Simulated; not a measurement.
Space group I4/m (No. 87). a = 6.523 Å, b = 6.523 Å, c = 4.038 Å, α = 90.00°, β = 90.00°, γ = 90.00°
```
atom site symmetry x y z
  Sc    2a     4/m..  0.0000  0.0000  0.0000
  Ag    8h m..  0.1993  0.4005  0.0000
```

Equation of state of this ScAg4 structure (not necessarily the ground state), with shape and atoms relaxed at each volume where symmetry leaves them free. It has no gap at any of these volumes. Theory: DFT PBEsol, scalar-relativistic, plane waves, PAW.

Cutoff 420 eV; k points 10×10×10 on the computed 5-atom cell (Γ-centred); Gaussian smearing, width 0.10 eV; no spin polarisation.

```tsv
V (Å³/atom)	E − E(largest V) (meV/atom)	P (GPa)
16.149	5.41	8.22
16.665	-13.56	3.73
17.180	-19.35	0.00
17.696	-14.20	-3.09
18.211	0.00	-5.64
```

Problem. Fit a third-order Birch–Murnaghan equation to E(V).

Solution. V0 = 17.18 Å³/atom, B0 = 113 GPa, B0' = 5.2.

Time and hardware: 5 of the runs behind this (inputs of 5 atoms) took 71 s to 3.3 min of wall time each (median 77 s), on one thread of Arm Neoverse V1. The hosts were shared with other jobs. The program was a development build.
